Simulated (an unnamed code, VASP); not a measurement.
**Ba2TiO4 in VASP and in the unnamed code**

```xyz
7
Lattice="3.9821 0.0000 0.0000 0.0000 3.9821 0.0000 0.0000 0.0000 8.7882" Properties=species:S:1:pos:R:3 pbc="T T T"
Ba   -0.0361    0.0181    2.4410
Ba    0.0517   -0.0294    6.4117
Ti    1.9994    1.9907    4.4275
O     2.0184    0.0341    4.3699
O     2.0145    2.0213    2.4223
O     1.9673    2.0004    6.3716
O    -0.0236    1.9836    4.4091
```

Change from the starting cell: atoms moved at random, drawn with an rms of 0.05 Å.

Alike in both runs: task single point; functional PBE; k mesh 7 × 7 × 3; occupations fermi-dirac, width 0.05 eV; no spin polarisation.

```csv
,VASP,unnamed code
version,VASP 6.6.1,unnamed code
potentials or method,"VASP PAW PBE potentials, release 64 (Ba_sv, Ti_sv, O)",unnamed-code PAW
plane-wave cutoff (eV),520,420
valence electrons in the cell,56,56
```

|  | VASP | unnamed code | unnamed code less VASP |
| --- | --- | --- | --- |
| gap on the k mesh at the Fermi level (eV) | 1.90 | 1.94 | +0.040 |
| least direct gap on the mesh (eV) | 1.96 | 2.01 | +0.045 |
| pressure (GPa) | 0.4 | -0.8 | -1.24 |
| largest component of the traceless stress (GPa) | 0.48 | 0.82 | +0.337 |
| rms of the force components (eV/Å) | 0.272 | 0.274 | +0.0021 |

Atom by atom the forces differ by 0.056 eV/Å (rms over components). With one functional, cell and mesh, what is left measures potentials, basis and numerics.

Caveats: spin-orbit coupling is left out, which moves the levels of the heavy elements; an odd mesh through Γ misses points on the zone boundary, where band edges often lie (VASP); odd divisions of the mesh miss points on the zone boundary, where band edges often lie, so the gap on the mesh can be too wide (unnamed code); the pressure holds a Pulay correction of +0.3 GPa for the finite cutoff (unnamed code).

How long it took:

|  | VASP | unnamed code |
| --- | --- | --- |
| wall time | not given | 5.6 s |
| run on | 1 core | 4 threads |
| processor | Intel Xeon Platinum 8259CL (Skylake/Cascade Lake) | Intel Xeon Platinum 8488C (Sapphire Rapids) |
| launch command | `mpirun -np 1 vasp_std > vasp.out` | `dft run input.yaml --threads 4 --pin off --max-ram 10240MiB --backend cpu --events-out ev --progress --plain --runs-dir out` |

Each run was timed once on a host shared with other jobs, which can slow it. A run may also have computed things that aren't shown. The unnamed code was a development build.
